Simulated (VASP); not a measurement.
SiRh under changes of volume

One of the cells (13.956 Å³/atom); the others are scaled copies at fixed shape and fractional positions:

```
Rh Si
1.0
     5.58527    0.00000    0.00000
     0.00000    3.10846    0.00000
     0.00000    0.00000    6.43051
Rh Si
4 4
Direct
  0.49790 0.75000 0.29725
  0.50210 0.25000 0.70275
  0.99790 0.75000 0.20275
  0.00210 0.25000 0.79725
  0.31612 0.75000 0.94357
  0.68388 0.25000 0.05643
  0.81612 0.75000 0.55643
  0.18388 0.25000 0.44357
```

The cell comes from a database or a generator and needn't be the stable form of this composition.

* Program: VASP 6.6.1
* Functional: PBE
* Potentials or basis: VASP PAW PBE potentials, release 64 (Rh_pv, Si)
* Cutoff: 520 eV
* k mesh: 5 × 9 × 4
* Occupations: fermi-dirac, width 0.05 eV
* Spin: no spin polarisation

| volume (Å³/atom) | energy over the lowest point (meV/atom) | pressure (GPa) | largest force (eV/Å) |
| --- | --- | --- | --- |
| 12.861 | ? | ? | ? |
| 13.135 | 32.34 | 14.0 | 0.278 |
| 13.408 | 13.13 | 8.6 | 0.189 |
| 13.956 | 0.00 | -0.6 | 0.050 |
| 14.229 | 4.31 | -4.4 | 0.074 |
| 14.503 | 14.83 | -7.9 | 0.110 |

Task: What does the run at 12.861 Å³/atom give?

Result: Energy over the lowest point 61.32 meV/atom; pressure 20.0 GPa; largest force 0.375 eV/Å.

Worked out: A Birch-Murnaghan fit of order 3 (a polynomial in V^(-2/3)) to the other rows has its minimum at 13.92 Å³/atom with B0 = V·E''(V) = 210 GPa and B' = 4.9 at fixed shape and positions, which overstates the stiffness. It gives 61.51 meV/atom at 12.861 Å³/atom, against the run's 61.32, and -dE/dV = 20.2 GPa, against 20.0.

Energies are extrapolated to zero smearing.

Run times: 6 timed runs behind this (PBE equation of state; inputs of 8 atoms) took 2 to 2.2 min of wall time each (median 2.1 min), on one MPI rank of AMD EPYC 9R45 (Zen 5). Launch command: `mpirun -np 1 vasp_std > vasp.out`. The hosts were shared, so the times are rough.
